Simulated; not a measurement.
Debugging the Heisenberg exchange couplings of MnPt, space group P4/mmm (unnamed code's Python interface).

The script, `jij_mnpt.py`:
```python
"""Pair couplings between the moments of MnPt."""

import dft
import numpy as np

structure = (
    dft.Lattice.from_parameters(2.83, 2.83, 3.66, alpha=90, beta=90, gamma=90)
    .space_group(0, hermann_mauguin="P4/mmm")
    .atom("Mn", [0.0, 0.0, 0.0])
    .atom("Pt", [0.5, 0.5, 0.5])
    .moments(Mn=4)
)

calc = (
    structure.calculation()
    .functional("pbesol")
    .basis(550)
    .spin("collinear")
    .kpoints(spacing=0.32)
    .occupations("Fermi-Dirac", width=100 * dft.meV)
    .eigenstates(nscf_kmesh=(7, 7, 5))
    .exchange_couplings(magnetic=["Mn"])
)
couplings = calc.run().exchange_couplings().to_plain()
for atom in couplings["atoms"]:
    print(atom["site"]["symbol"], atom["role"], "moment", round(atom["moment_mub"], 3), "muB")
shells = {}
for pair in couplings["pairs"]:
    key = (pair["site"], pair["partner"], round(float(np.linalg.norm(pair["displacement_ang"])), 2))
    shells.setdefault(key, []).append(1000 * pair["coupling_ev"])
print("site partner distance (A)  count  mean J (meV)")
for (i, j, d), values in sorted(shells.items(), key=lambda item: item[0][2])[:6]:
    print(f"{i:4d} {j:7d} {d:12.2f} {len(values):6d} {np.mean(values):13.3f}")
print("mean-field order:", couplings["mean_field_order"])
```

Output of `python jij_mnpt.py`:
```text
Traceback (most recent call last):
  File "jij_mnpt.py", line 8, in <module>
    .space_group(0, hermann_mauguin="P4/mmm")
     ~~~~~~~~~~~^^^^^^^^^^^^^^^^^^^^^^^^^^^^^
  ...
dft.errors.InputError: .space_group(0): the space groups are numbered 1 to 230, got 0  [crystal.space_group]
```
(Library frames cut from the traceback.)

Find the fault and give the corrected script.

The fault: space groups are numbered 1 to 230. Mended:

```diff
--- before
+++ after
@@ -7,3 +7,3 @@
     dft.Lattice.from_parameters(2.83, 2.83, 3.66, alpha=90, beta=90, gamma=90)
-    .space_group(0, hermann_mauguin="P4/mmm")
+    .space_group(123, hermann_mauguin="P4/mmm")
     .atom("Mn", [0.0, 0.0, 0.0])
```

After the fix:

```console
$ python jij_mnpt.py
Mn magnetic moment 4.011 muB
Pt relaxed moment 0.093 muB
site partner distance (A)  count  mean J (meV)
   0       0         2.83      4       -44.569
   0       0         3.66      2        21.110
   0       0         4.00      4        -3.468
   0       0         4.63      8        -2.774
   0       0         5.42      8        -1.915
   0       0         5.66      4         2.934
mean-field order: {'temperature_k': 1703.3961052032444, 'q_frac': [0.42857142857142855, 0.42857142857142855, 0.0]}
```

Caveats:
- Total energies depend on the potentials; only differences at equal settings carry meaning. A total without «per atom» is that of the cell as typed.
- The magnetic order follows from the starting moments and needn't be the lowest.
- For a metal this k-point mesh is coarse: on a finer one energies can move by several to tens of meV an atom and pressures by half a GPa or more, differences at one mesh by less.
- Spin-orbit coupling, which matters for elements this heavy, is left out.
- The starting cell is as deposited in a crystallographic database; the results hold for this polymorph, which needn't be the stable one.
- The couplings are those of E = -sum over i != j of J_ij e_i.e_j for unit vectors, so J > 0 favours parallel moments. Couplings oscillate with the k-mesh and hold for small turns from this magnetic state; mean-field temperatures overestimate ordering, and where the couplings favour a wavevector other than zero the state started from isn't the stable order.
- The whole script took 36 s on 1 thread of Arm Neoverse V2 (shared host), peak memory 0.92 GiB.

(Lines on the test bed's own set-up are left out of the output.)
